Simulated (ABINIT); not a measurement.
# TaN (Fm-3m) in ABINIT: further runs, part 2 of 2

ABINIT 10.8.3 (patched build).

## (3) Band structure, PBE, spin-orbit coupling, no magnetisation

run.abi

```
# Datasets: ground state, then fixed potential
ndtset 2

# Pseudopotentials
pp_dirpath "./"
pseudos "Ta.GGA_PBE-JTH.xml, N.GGA_PBE-JTH.xml"

# Structure
acell 5.9097083415 5.9097083415 5.9097083415
rprim
     0.0000000000     0.7071067812     0.7071067812
     0.7071067812     0.0000000000     0.7071067812
     0.7071067812     0.7071067812     0.0000000000
ntypat 2
znucl 73 7
natom 2
typat 1 2
xred
     0.5000000000     0.5000000000     0.5000000000
     0.0000000000     0.0000000000     0.0000000000

# Plane-wave basis
ecut 26.0
pawecutdg 48.0
pawxcdev 0

# Exchange and correlation
ixc 11

# Bands and occupations
occopt 3
tsmear 0.00183747

# Spin
nspinor 2
nspden 1
pawspnorb 1

# SCF cycle
nstep 100

# Output
iomode 3
prtwf 0
prteig 0
prtebands 0
enunit 1
prtden1 1

# Dataset 1
kptopt1 4
ngkpt1 10 10 10
nshiftk1 1
shiftk1 0.0 0.0 0.0
nband1 26
tolvrs1 1.0e-9

# Dataset 2: bands along G-X-W-K-G-L-U-W-L-K
iscf2 -2
getden2 1
nband2 38
nbdbuf2 8
tolwfr2 1.0e-11
kptopt2 -9
ndivsm2 6
prteig2 1
prtvol2 -3
kptbounds2
     0.0000000000     0.0000000000     0.0000000000
     0.5000000000     0.0000000000     0.5000000000
     0.5000000000     0.2500000000     0.7500000000
     0.3750000000     0.3750000000     0.7500000000
     0.0000000000     0.0000000000     0.0000000000
     0.5000000000     0.5000000000     0.5000000000
     0.6250000000     0.2500000000     0.6250000000
     0.5000000000     0.2500000000     0.7500000000
     0.5000000000     0.5000000000     0.5000000000
     0.3750000000     0.3750000000     0.7500000000
```

Potentials or basis: JTH PAW PBE v2.0.

Started as:

```console
$ abinit run.abi > log 2>&1
```

run.abo:

```text
.Version 10.8.3 of ABINIT
 DATASET    1 : space group F4 3 2 (#209); Bravais cF (face-center cubic)
================================================================================
 Values of the parameters that define the memory need for DATASET  1.
     intxc =       0    ionmov =       0      iscf =      17    lmnmax =      18
     lnmax =       6     mgfft =      30  mpssoang =       3    mqgrid =    3001
     natom =       2  nloc_mem =       2    nspden =       1   nspinor =       2
    nsppol =       1      nsym =      24    n1xccc =       1    ntypat =       2
    occopt =       3   xclevel =       2
       mpw =         941          nfft =       27000          nkpt =          55
 PAW method is used; the additional fine FFT grid is defined by:
   mgfftf=        40    nfftf =     64000
================================================================================
================================================================================

 DATASET    2 : space group F4 3 2 (#209); Bravais cF (face-center cubic)
================================================================================
 Values of the parameters that define the memory need for DATASET  2.
     intxc =       0    ionmov =       0      iscf =      -2    lmnmax =      18
     lnmax =       6     mgfft =      30  mpssoang =       3    mqgrid =    3001
     natom =       2  nloc_mem =       2    nspden =       1   nspinor =       2
    nsppol =       1      nsym =      24    n1xccc =       1    ntypat =       2
    occopt =       3   xclevel =       2
       mpw =         942          nfft =       27000          nkpt =         103
 PAW method is used; the additional fine FFT grid is defined by:
   mgfftf=        40    nfftf =     64000
================================================================================
================================================================================

--------------------------------------------------------------------------------
------------- Echo of variables that govern the present computation ------------
--------------------------------------------------------------------------------
 -outvars: echo values of preprocessed input variables --------
            acell      5.9097083415E+00  5.9097083415E+00  5.9097083415E+00 Bohr
              amu      1.80947900E+02  1.40067400E+01
             ecut      2.60000000E+01 Hartree
           enunit           1
           getden1          0
           getden2          1
             iscf1         17
             iscf2         -2
              ixc          11
           jdtset        1    2
           kptopt1          4
           kptopt2         -9
         kptrlatt       10    0    0      0   10    0      0    0   10
          kptrlen1     5.90970834E+01
          kptrlen2     3.00000000E+01
            natom           2
            nband1         26
            nband2         38
           nbdbuf1          0
           nbdbuf2          8
           ndtset           2
           ndivsm1          0
           ndivsm2          6
            ngfft          30      30      30
          ngfftdg          40      40      40
[... 1636 lines left out ...]
  2.54E-12  9.24E-12  2.48E-12  5.15E-12  3.41E-12  8.78E-12  1.07E-12  7.04E-12
  4.03E-12  5.13E-12  1.21E-12  1.35E-12  9.80E-12  3.30E-12  7.53E-12  9.11E-12
  1.03E-10  1.17E-10  3.70E-08  8.64E-08  1.68E-07  2.11E-06
 -2.3312E+00 -2.3312E+00 -1.3006E+00 -1.3006E+00 -1.0230E+00 -1.0230E+00
 -1.0129E+00 -1.0129E+00 -3.9543E-01 -3.9543E-01 -5.6014E-02 -5.6014E-02
 -2.2489E-02 -2.2489E-02  2.9425E-03  2.9425E-03  1.4401E-01  1.4401E-01
  3.0661E-01  3.0661E-01  3.1957E-01  3.1957E-01  3.8928E-01  3.8928E-01
  4.0557E-01  4.0557E-01  5.2480E-01  5.2480E-01  5.9926E-01  5.9926E-01
  6.9364E-01  6.9364E-01  8.1236E-01  8.1236E-01  9.4075E-01  9.4075E-01
  9.7322E-01  9.7322E-01

--- !ResultsGS
iteration_state: {dtset: 2, }
comment   : Summary of ground state results
lattice_vectors:
- [  0.0000000,   4.1787948,   4.1787948, ]
- [  4.1787948,   0.0000000,   4.1787948, ]
- [  4.1787948,   4.1787948,   0.0000000, ]
lattice_lengths: [   5.90971,    5.90971,    5.90971, ]
lattice_angles: [ 60.000,  60.000,  60.000, ] # degrees, (23, 13, 12)
lattice_volume:   1.4594296E+02
convergence: {deltae:  0.000E+00, res2:  0.000E+00, residm:  9.994E-12, diffor:  0.000E+00, }
etotal    :  -6.90946523E+01
entropy   :   0.00000000E+00
fermie    :   2.25068203E-01
cartesian_stress_tensor: null
pressure_GPa: null
xred      :
- [  5.0000E-01,   5.0000E-01,   5.0000E-01, Ta]
- [  0.0000E+00,   0.0000E+00,   0.0000E+00,  N]
cartesian_forces: null
force_length_stats: {min: null, max: null, mean: null, }
...

 Integrated electronic density in atomic spheres:
 ------------------------------------------------
 Atom  Sphere_radius  Integrated_density
    1        2.41973         10.70837307
    2        1.20497          2.54392141

================================================================================

 ----iterations are completed or convergence reached----

 Mean square residual over all n,k,spin=   51.137E-13; max=  99.944E-13
 reduced coordinates (array xred) for    2 atoms
       0.500000000000      0.500000000000      0.500000000000
       0.000000000000      0.000000000000      0.000000000000

 cartesian coordinates (angstrom) at end:
    1      2.21132299855433     2.21132299855433     2.21132299855433
    2      0.00000000000000     0.00000000000000     0.00000000000000
 length scales=  5.909708341500  5.909708341500  5.909708341500 bohr
              =  3.127282975284  3.127282975284  3.127282975284 angstroms
 Eigenvalues (   eV  ) for nkpt= 103  k points:
 kpt#   1, nband= 38, wtk=  1.00000, kpt=  0.0000  0.0000  0.0000 (reduced coord)
 -63.50081  -63.50081  -35.14411  -35.14411  -27.18637  -27.18637  -27.18637  -27.18637
 -12.58621  -12.58621    2.21935    2.21935    2.41170    2.41170    2.41170    2.41170
   3.89589    3.89589    3.89589    3.89589    4.27357    4.27357    6.21163    6.21163
   6.21163    6.21163    7.49268    7.49268   15.48278   15.48278   29.68019   29.68020
  29.68021   29.68032   30.20620   30.20642   30.63481   30.63485
 kpt#   2, nband= 38, wtk=  1.00000, kpt=  0.0294  0.0000  0.0294 (reduced coord)
 -63.50023  -63.50023  -35.14633  -35.14633  -27.19354  -27.19354  -27.18927  -27.18927
 -12.55864  -12.55864    2.07054    2.07054    2.24597    2.24597    2.34487    2.34487
   3.89555    3.89555    4.01940    4.01940    4.34278    4.34278    6.22541    6.22541
   6.41123    6.41123    7.59169    7.59169   15.56923   15.56923   29.02902   29.02902
  29.49611   29.49613   30.01359   30.01372   30.99831   30.99880
 kpt#   3, nband= 38, wtk=  1.00000, kpt=  0.0588  0.0000  0.0588 (reduced coord)
 -63.49851  -63.49851  -35.15292  -35.15292  -27.21476  -27.21476  -27.19788  -27.19788
 -12.47782  -12.47782    1.53715    1.53715    2.03528    2.03528    2.18566    2.18566
   3.81869    3.81869    4.32714    4.32714    4.58777    4.58777    6.26702    6.26702
   6.79133    6.79133    7.96780    7.96780   15.82356   15.82356   28.00831   28.00831
[... 587 lines left out ...]
  11.82193   11.82193   14.79462   14.79462   16.19043   16.19043   18.43129   18.43129
  21.46586   21.46586   26.16883   26.16886   26.77431   26.77452
 kpt# 102, nband= 38, wtk=  1.00000, kpt=  0.3875  0.3875  0.7250 (reduced coord)
 -63.43492  -63.43492  -35.38707  -35.38707  -27.83647  -27.83647  -27.55246  -27.55246
 -10.65645  -10.65645   -1.80221   -1.80221   -0.66018   -0.66018   -0.10424   -0.10424
   4.30995    4.30995    8.18066    8.18066    8.52512    8.52512   10.54708   10.54708
  11.44203   11.44203   14.58209   14.58209   16.40939   16.40939   18.47781   18.47781
  21.91137   21.91137   25.71265   25.71265   26.59481   26.59482
 kpt# 103, nband= 38, wtk=  1.00000, kpt=  0.3750  0.3750  0.7500 (reduced coord)
 -63.43403  -63.43403  -35.38981  -35.38981  -27.83648  -27.83648  -27.56205  -27.56205
 -10.76011  -10.76011   -1.52423   -1.52423   -0.61197   -0.61197    0.08007    0.08007
   3.91882    3.91882    8.34337    8.34337    8.69581    8.69581   10.59293   10.59293
  11.03604   11.03604   14.28066   14.28066   16.30665   16.30665   18.87488   18.87488
  22.10543   22.10543   25.59906   25.59906   26.48253   26.48256

== END DATASET(S) ==============================================================
================================================================================

 -outvars: echo values of variables after computation  --------
            acell      5.9097083415E+00  5.9097083415E+00  5.9097083415E+00 Bohr
           etotal1    -6.9094652256E+01
            fcart1    -0.0000000000E+00 -0.0000000000E+00 -0.0000000000E+00
                      -0.0000000000E+00 -0.0000000000E+00 -0.0000000000E+00
            rprim      0.0000000000E+00  7.0710678120E-01  7.0710678120E-01
                       7.0710678120E-01  0.0000000000E+00  7.0710678120E-01
                       7.0710678120E-01  7.0710678120E-01  0.0000000000E+00
           strten1     3.2748136170E-05  3.2748136170E-05  3.2748136170E-05
                       0.0000000000E+00  0.0000000000E+00  0.0000000000E+00
           xangst      2.2113229986E+00  2.2113229986E+00  2.2113229986E+00
                       0.0000000000E+00  0.0000000000E+00  0.0000000000E+00
             xred      5.0000000000E-01  5.0000000000E-01  5.0000000000E-01
                       0.0000000000E+00  0.0000000000E+00  0.0000000000E+00
 Calculation completed.
```

What came out:

* Free energy: -1880.1613 eV
* Pressure: -1.0 GPa
* Band gap on the k mesh: none (metal or under the smearing width)
* Valence electrons inside the program's atomic spheres: Ta 10.71; N 2.54

Levels at the corners of the path, in eV from the Fermi level:
| point | band 16 | band 17 | band 18 | band 19 | band 20 | band 21 |
| --- | --- | --- | --- | --- | --- | --- |
| Γ | -3.71 | -2.23 | -2.23 | -2.23 | -2.23 | -1.85 |
| X | -4.70 | -4.39 | -4.39 | 2.01 | 2.01 | 3.10 |
| W | -6.44 | -0.28 | -0.28 | -0.13 | -0.13 | 3.26 |
| K | -6.04 | -2.21 | -2.21 | 2.22 | 2.22 | 2.57 |
| Γ | -3.71 | -2.23 | -2.23 | -2.23 | -2.23 | -1.85 |
| L | -7.42 | 1.67 | 1.67 | 1.74 | 1.74 | 2.15 |
| U | -6.04 | -2.21 | -2.21 | 2.22 | 2.22 | 2.57 |
| W | -6.44 | -0.28 | -0.28 | -0.13 | -0.13 | 3.26 |
| L | -7.42 | 1.67 | 1.67 | 1.74 | 1.74 | 2.15 |
| K | -6.04 | -2.21 | -2.21 | 2.22 | 2.22 | 2.57 |
